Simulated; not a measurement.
## K2NaBP2: equation of state with PBE

K2NaBP2:

```
K P Na B
1.0
     6.28070   -2.50155    0.00000
     6.28070    2.50155    0.00000
    -6.21693    0.00000   10.37130
K P Na B
4 4 2 2
Cartesian
  7.7959 0.0000 4.2361
  -1.4514 0.0000 6.1352
  7.2456 0.0000 8.5051
  -0.9011 0.0000 1.8662
  7.7923 0.0000 0.9165
  -1.4478 0.0000 9.4548
  4.3714 0.0000 3.8800
  1.9730 0.0000 6.4913
  3.4429 0.0000 8.9854
  2.9016 0.0000 1.3859
  3.1722 0.0000 5.1856
  6.2807 0.0000 0.0000
```

```yaml
Program: an electronic-structure code
Task: equation of state
Functional: PBE
Potentials_or_basis: built-in PAW
Cutoff: 420 eV
Density_cutoff: 1680 eV
k_mesh: 6 × 6 × 3
Occupations: fermi-dirac, width 0.05 eV
Spin: no spin polarisation
```

```
Equilibrium volume                        : 27.65 Å³/atom
Bulk modulus at fixed shape and positions : 32 GPa
Pressure derivative of the bulk modulus   : 4.0
```

Energy against volume, from the lowest point:
```csv
volume (Å³/atom),energy (meV/atom)
25.529,18.78
26.072,10.02
26.615,4.14
27.158,0.89
27.701,0.00
28.244,1.26
28.788,4.45
```

All runs of the series together: 2.1 min on 4 threads of Arm Neoverse N1, on a shared host.

Caveat: the cell was scaled at fixed shape and fractional positions, which overstates the stiffness of a crystal with free parameters, most of all of layers and chains.
